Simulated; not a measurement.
# Co3Mo (Pm-3m): reference runs

Reference runs on Co3Mo: the cell as given and a disturbed copy, then over a range of volumes.

All numbers are computed with an electronic-structure code; they aren't measurements. Logs are shortened: lines on timing, memory, paths and dates and some standing lists are left out, and cuts for length are marked.

### Step 1. Starting point

Symmetry: Pm-3m, No. 221, cubic system. The conventional cell has a = 3.563 Å, b = 3.563 Å, c = 3.563 Å, α = 90.00°, β = 90.00°, γ = 90.00°. Mo (site symmetry m-3m) is surrounded by 12 Co at 2.52 Å. Co (site symmetry 4/mmm) has 4 Mo at 2.52 Å and 8 Co at 2.52 Å as nearest neighbours.

The cell comes from a database or a generator and needn't be the stable form of this composition.

### Step 2. Single point, PBEsol, collinear spin, ferromagnetic start

input.yaml

```yaml
crystal:
  lattice:
    - [3.5626663367, 0.0, 0.0]
    - [0.0, 3.5626663367, 0.0]
    - [0.0, 0.0, 3.5626663367]
  atoms:
    - { symbol: Mo, position: [0.0, 0.0, 0.0], spin: 1.0 }
    - { symbol: Co, position: [0.0, 0.5, 0.5], spin: 2.0 }
    - { symbol: Co, position: [0.5, 0.0, 0.5], spin: 2.0 }
    - { symbol: Co, position: [0.5, 0.5, 0.0], spin: 2.0 }
hamiltonian:
  xc: pbesol
  pseudopotentials: { kind: paw }
magnetization:
  spin_polarized: true
kpoints:
  mp_grid: { grid: [8, 8, 8] }
scf:
  occupations: { method: fermi_dirac, width: 0.05 }
output:
  forces: true
  stress: true
  eigenvalues: true
```

Potentials or basis: built-in PAW.

Started as:

```bash
dft run input.yaml --threads 2 --pin off --max-ram 5632MiB --backend cpu --events-out ev --progress --plain --runs-dir out
```

The program printed:

```text
Warning: RAYON_NUM_THREADS=2 ignored (pool sized by the plan → 2); use --threads N
Engine: dft, x86_64-unknown-linux-gnu
Pseudopotentials: kind: paw
Pseudopotential: Mo, paw, valence charge 14, recommended cutoff 420 eV (normal), Mo.paw
Pseudopotential: Co, paw, valence charge 17, recommended cutoff 420 eV (normal), Co.paw
Functional definition: PBEsol
  exchange = pbesol_x
  correlation = pbesol_c
Crystal: 4 atoms, lattice volume = 45.219 Å³
Basis set: ecut = 420 eV, 895 PW (Γ), exchange–correlation on 48×48×48 points (8 copies of the dense FFT grid, shifted against one another)
Bands: 44, of which v1, the nominal top of the filled ones, is band 33 counted from 1 (32 counted from 0)
Symmetry: 48 space group operations
Space group: Pm-3m (ITA 221), of the structure as read, at distance tolerance 3.6e-5 Å
Magnetic group: BNS 221.92 (UNI 1594), of the structure as read, at distance tolerance 3.6e-5 Å
k-points: 35 of 512
Non-local potential: Mo, projectors of the file, l = 0: 3, l = 1: 2, l = 2: 2, l = 3: 1
Non-local potential: Co, projectors of the file, l = 0: 3, l = 1: 2, l = 2: 3, l = 3: 1
PAW form: soft (Blöchl's): semilocal exchange-correlation on the pseudo side does not see the compensation charge
PAW frozen core: Mo, regenerated for the run's functional, and the local potential with it (the file was generated under x = pbe(κ = 0.804, μ = 0.2195149727645171), c = pbe(β = 0.06672455060314922))
PAW frozen core: Co, regenerated for the run's functional, and the local potential with it (the file was generated under x = pbe(κ = 0.804, μ = 0.2195149727645171), c = pbe(β = 0.06672455060314922))
PAW one-centre angular grid: Mo, 590 points (default); XC on 64 Gauss nodes
PAW one-centre angular grid: Co, 590 points (default); XC on 64 Gauss nodes
Initial density: superposition of atomic densities (chi_scale 0.1, normalization cell)
Starting moments: Σ|m| = 7 μB on 4 of 4 sites
Initial wavefunctions: pseudopotential atomic-orbital guess
Functional: x = pbesol(κ = 0.804, μ = 0.12345679012345678), c = pbesol(β = 0.046)
SCF iter   1: F=—  HF=-20178.071294 eV  |F-HF|=—  |Δ(HF+E_count)|=         —  Δρ=2.51e-1 (↑2.51e-1 ↓1.36e-1)  dr2=7.41e0  dr2_m=1.45e1  M=0.941 μB ∫|m|=1.313 μB  β_m=0.30  ethr=3.10e-3  ⟨swp⟩=5.5  Hψ=10190  notcnv=0  defer=6
Mixer restart at iter 1: flushing history
preconditioner: auto → Kerker (q_TF=auto, 2.898 Å⁻¹)  [metal: Δε(μ)=0.005 eV  Ē_g=12.770 eV  σ=0.050 eV  W_gap=0.03  n_scr=18 (ndim 8)  ℏωp=34.5 eV  f_vac=0.000  D(μ)=2.77/eV (n_scr^D=26)]
spin=Collinear: Kerker preconditioning applied to the charge; magnetization (m = ρ↑ − ρ↓) channel mixes plain (no charge-response kernel on spin).
SCF iter   2: F=—  HF=-20175.141302 eV  |F-HF|=—  |Δ(HF+E_count)|=    2.93e0  Δρ=1.40e-1 (↑1.40e-1 ↓1.31e-1)  dr2=3.63e0  dr2_m=7.07e0  M=0.925 μB ∫|m|=1.353 μB  β_m=0.57  ethr=3.10e-3  ⟨swp⟩=2.1  Hψ=5303  notcnv=0  defer=204
SCF iter   3: F=—  HF=-20177.166077 eV  |F-HF|=—  |Δ(HF+E_count)|=    2.02e0  Δρ=6.63e-2 (↑6.63e-2 ↓2.28e-2)  dr2=9.85e-1  dr2_m=6.21e-1  M=0.682 μB ∫|m|=1.092 μB  β_m=0.57  ethr=3.10e-3  ⟨swp⟩=3.1  Hψ=5972  notcnv=0  defer=204
SCF iter   4: F=—  HF=-20176.611367 eV  |F-HF|=—  |Δ(HF+E_count)|=   5.55e-1  Δρ=1.33e-2 (↑1.21e-2 ↓1.33e-2)  dr2=3.47e-1  dr2_m=9.13e-4  M=0.652 μB ∫|m|=1.071 μB  β_m=0.68  ethr=1.52e-3  ⟨swp⟩=2.2  Hψ=5350  notcnv=0  defer=208
SCF iter   5: F=—  HF=-20176.583345 eV  |F-HF|=—  |Δ(HF+E_count)|=   2.80e-2  Δρ=1.29e-2 (↑1.29e-2 ↓5.59e-3)  dr2=9.61e-2  dr2_m=7.03e-3  M=0.568 μB ∫|m|=0.927 μB  β_m=0.84  ethr=5.34e-4  ⟨swp⟩=2.2  Hψ=4466  notcnv=0  defer=208
SCF iter   6: F=—  HF=-20176.639794 eV  |F-HF|=—  |Δ(HF+E_count)|=   5.64e-2  Δρ=9.38e-3 (↑9.38e-3 ↓3.56e-3)  dr2=5.45e-2  dr2_m=4.34e-3  M=0.545 μB ∫|m|=0.877 μB  β_m=0.92  ethr=1.48e-4  ⟨swp⟩=2.1  Hψ=4186  notcnv=0  defer=210
SCF iter   7: F=—  HF=-20176.645879 eV  |F-HF|=—  |Δ(HF+E_count)|=   6.09e-3  Δρ=2.00e-3 (↑2.00e-3 ↓5.63e-4)  dr2=1.82e-3  dr2_m=4.76e-4  M=0.535 μB ∫|m|=0.853 μB  β_m=0.96  ethr=8.38e-5  ⟨swp⟩=2.4  Hψ=4583  notcnv=0  defer=210
SCF iter   8: F=—  HF=-20176.646053 eV  |F-HF|=—  |Δ(HF+E_count)|=   1.73e-4  Δρ=9.24e-4 (↑9.24e-4 ↓5.40e-4)  dr2=4.14e-5  dr2_m=2.20e-4  M=0.519 μB ∫|m|=0.825 μB  β_m=0.98  ethr=2.80e-6  ⟨swp⟩=2.2  Hψ=4260  notcnv=0  defer=210
SCF iter   9: F=—  HF=-20176.646052 eV  |F-HF|=—  |Δ(HF+E_count)|=   2.88e-7  Δρ=3.87e-4 (↑3.87e-4 ↓2.20e-4)  dr2=1.36e-5  dr2_m=3.65e-5  M=0.510 μB ∫|m|=0.807 μB  β_m=0.99  ethr=6.37e-8  ⟨swp⟩=2.0  Hψ=5067  notcnv=0  defer=210
[... 26 lines left out ...]
SCF iter  16: F=—  HF=-20176.645787 eV  |F-HF|=—  |Δ(HF+E_count)|=   6.89e-4  Δρ=1.25e-3 (↑8.19e-4 ↓1.25e-3)  dr2=1.35e-4  dr2_m=4.35e-4  M=0.578 μB ∫|m|=0.930 μB  β_m=0.97  ethr=3.00e-8  ⟨swp⟩=3.0  Hψ=6131  notcnv=0  defer=202
SCF iter  17: F=—  HF=-20176.645993 eV  |F-HF|=—  |Δ(HF+E_count)|=   2.06e-4  Δρ=4.71e-4 (↑4.71e-4 ↓3.61e-4)  dr2=6.36e-6  dr2_m=6.98e-5  M=0.539 μB ∫|m|=0.858 μB  β_m=0.98  ethr=3.00e-8  ⟨swp⟩=2.6  Hψ=5350  notcnv=0  defer=202
SCF iter  18: F=—  HF=-20176.646035 eV  |F-HF|=—  |Δ(HF+E_count)|=   4.22e-5  Δρ=2.50e-4 (↑2.50e-4 ↓1.09e-4)  dr2=9.44e-6  dr2_m=1.30e-5  M=0.521 μB ∫|m|=0.826 μB  β_m=0.99  ethr=9.79e-9  ⟨swp⟩=2.3  Hψ=5148  notcnv=0  defer=202
SCF iter  19: F=—  HF=-20176.646047 eV  |F-HF|=—  |Δ(HF+E_count)|=   1.14e-5  Δρ=6.02e-5 (↑3.11e-5 ↓6.02e-5)  dr2=3.99e-7  dr2_m=8.30e-7  M=0.508 μB ∫|m|=0.803 μB  β_m=1.00  ethr=9.79e-9  ⟨swp⟩=2.1  Hψ=4532  notcnv=0  defer=202
SCF iter  20: F=—  HF=-20176.646048 eV  |F-HF|=—  |Δ(HF+E_count)|=   1.00e-6  Δρ=2.48e-5 (↑1.92e-5 ↓2.48e-5)  dr2=6.73e-7  dr2_m=8.48e-9  M=0.504 μB ∫|m|=0.795 μB  β_m=1.00  ethr=6.13e-10  ⟨swp⟩=2.4  Hψ=5076  notcnv=0  defer=202
SCF iter  21: F=-20176.646048 eV  HF=-20176.646048 eV  |F-HF|=2.55e-8  |Δ(HF+E_count)|=   3.50e-8  Δρ=4.58e-6 (↑4.43e-6 ↓4.58e-6)  dr2=3.12e-8  dr2_m=2.72e-10  M=0.503 μB ∫|m|=0.794 μB  ethr=1.54e-10  ⟨swp⟩=1.5  Hψ=6831  notcnv=0
SCF 2 converged in 21 iterations: F = -20176.646048 eV  dr2 = 3.12e-8
WARN: the starting moments were not kept: 1 of 4 ended reversed and 3 kept their direction, counting a site from 0.1 of the cell's largest site moment. The largest reversed, site 0 (counted from 0, in the order of the report's site_moments_mub), started with +1.0 μB and closes at -8.1e-2 μB in its sphere. The net magnetisation is 5.0e-1 μB in size, at most 0.1 of the 7 μB that the starting moments add up to as vectors. The SCF closed on another magnetic arrangement than the starting moments describe; that does not show which of the two is lower. To try another start: change the starting moments (crystal.atoms[].spin, magnetization.per_species, magnetization.initial_magnetization, or on a non-collinear deck that types none of these the spinor_matrix: blocks that start its atoms; where the total moment is fixed, keep their sum and leave initial_magnetization as it is; typed ones take the place of any that the run laid by itself, positive ones on a crystal's lanthanoids without a Hubbard term where scf.initial_density.shell_occupations: [] is typed); see also scf.mixing.spin_hold.
SCF converged after 13 iterations
Magnetization: 0.5030 μB (32.7515 up, 32.2485 down)
Absolute magnetization: 0.7944 μB (∫|ρ↑−ρ↓|, with the PAW one-centre terms)
Spin contamination: 0.0110 ħ² per cell (⟨S²⟩ above its minimum at these occupations)
Per-site moments (μB) at R_I (Å): [(-0.08099287991395733, 1.0391640293865623), (0.2143649368224381, 1.0391640293865623), (0.21436493682243787, 1.0391640293865623), (0.2143649368224378, 1.0391640293865623)]
Free energy (F): -20176.646048 eV
Harris-Foulkes:  -20176.646048 eV  (|F-HF|=4.44e-10)
Internal energy: -20176.619532 eV  (E = F + TS)
E sigma→0 (E₀):  -20176.632790 eV
Entropy (-TS):   -0.026515 eV (-6.629 meV/atom)
Fermi energy:    20.825881 eV
--- Per-component energies (eV) ---
  E_band       = -685.705664
  E_kinetic    = 1812.588275
  E_local      = -9307.378859  (includes V_loc(G=0)·N_el)
  E_nonlocal   = 1507.157816
  E_hartree    = 3877.332533
  E_xc         = -659.235993
  E_vxc        = -846.800158  (∫ρ·V_xc dr)
  E_paw        = -7590.324300  (= ΣΔE_a)
  E_vpaw       = -1605.940818  (= ΣTr[D̂ρ^β])
  E_aug_tail   = 0.000205  (compensation charges beyond the density's cutoff)
  E_ewald      = -9817.533765
  E_core_change = 0.774557  (= ΣΔE_core)
  E_smearing   = -0.026515  (= −TS)
  E_closure    = -0.000000  (closes the sum)
  Σ components = -20176.646048   (vs F -20176.646048, Δ=0.00e0)
--- Forces (eV/Å), atoms counted from 1 ---
  atom   1  Mo    -0.00000000     0.00000000     0.00000000
  atom   2  Co     0.00000000     0.00000000     0.00000000
  atom   3  Co    -0.00000000    -0.00000000    -0.00000000
  atom   4  Co    -0.00000000    -0.00000000     0.00000000
  max |Σ_I F_I| component: 7.57e-29 eV/Å
--- Stress (GPa, compression-positive) ---
       -4.769225      -0.000000       0.000000
       -0.000000      -4.769225       0.000000
       -0.000000       0.000000      -4.769225
  P = ⅓ Tr σ = -4.7692 GPa (-47.692 kbar)
--- Band table (eV; the first three rows and the last of 70) ---
  k-point 0 ↑: bands = ["-74.0768", "-74.0287", "-74.0287", "-40.4950", "-37.5756", "-37.5756", "-37.5756", "-37.4877", "-37.4877", "-37.4877", "-37.3404", "-37.3404", "-37.3404", "-14.5857", "-14.5857", "-14.5857", "11.9908", "14.9397", "14.9397", "16.1884", "16.1884", "16.1884", "16.4468", "18.7821", "18.7821", "18.7821", "20.2289", "20.2289", "20.7304", "21.0250", "21.0250", "21.0250", "22.3994", "22.3994", "23.5017", "23.5017", "23.5017", "23.7038", "23.7038", "23.7038", "32.0525", "33.1717", "33.1717", "33.1717"]
  k-point 1 ↑: bands = ["-74.0751", "-74.0303", "-74.0287", "-40.4963", "-37.5714", "-37.5714", "-37.5677", "-37.4889", "-37.4889", "-37.4881", "-37.3466", "-37.3433", "-37.3433", "-14.6000", "-14.5865", "-14.5865", "12.2158", "15.0701", "15.0885", "16.2729", "16.2962", "16.2962", "16.5263", "18.6758", "18.8570", "18.8570", "20.1363", "20.2529", "20.6417", "20.6516", "20.6516", "21.0252", "21.9839", "22.2748", "22.4985", "22.4985", "23.3190", "23.4822", "25.0121", "25.0121", "32.2810", "32.3147", "33.3518", "33.3519"]
  k-point 2 ↑: bands = ["-74.0705", "-74.0348", "-74.0286", "-40.4993", "-37.5602", "-37.5602", "-37.5466", "-37.4929", "-37.4929", "-37.4890", "-37.3637", "-37.3503", "-37.3503", "-14.6342", "-14.5883", "-14.5883", "12.8578", "15.4216", "15.4249", "16.5160", "16.6160", "16.6160", "16.7433", "18.3793", "19.0745", "19.0745", "19.7869", "19.7869", "19.8732", "20.2824", "20.4011", "20.8641", "21.0258", "21.6521", "21.6521", "21.9847", "22.6864", "23.4374", "26.6176", "26.6176", "31.4287", "32.0634", "33.1971", "33.1971"]
  k-point 34 ↓: bands = ["-73.7828", "-73.7828", "-73.7828", "-40.5439", "-37.3516", "-37.3516", "-37.3516", "-37.2900", "-37.1743", "-37.1743", "-37.1743", "-37.0349", "-37.0349", "-14.7092", "-14.7092", "-14.7092", "15.1944", "15.1944", "15.1944", "16.6052", "18.7906", "18.7906", "18.8448", "18.8448", "18.8448", "18.9908", "18.9908", "18.9908", "20.2202", "21.0769", "21.0769", "21.0769", "21.2804", "21.2804", "21.2804", "22.3078", "22.3078", "22.3078", "22.8991", "22.8991", "29.8880", "29.8880", "29.8880", "29.9937"]
```

It took 14 s on 2 threads of AMD EPYC 7R43 (Zen 3), shared host; peak memory 0.5 GiB.

What came out:

```
Free energy            : -20176.6460 eV
Pressure               : -4.8 GPa
Band gap on the k mesh : none (metal or under the smearing width)
Net moment             : 0.50 μB per cell
Absolute moment        : 0.79 μB per cell
Site moments           : Mo -0.08; Co +0.21 μB
```

Caveat: the PAW data sets come from PBE, with cores solved anew for the run's functional, which leaves a small shift of forces and pressure; the starting moments weren't kept.

(Continued in part 2 of 2.)
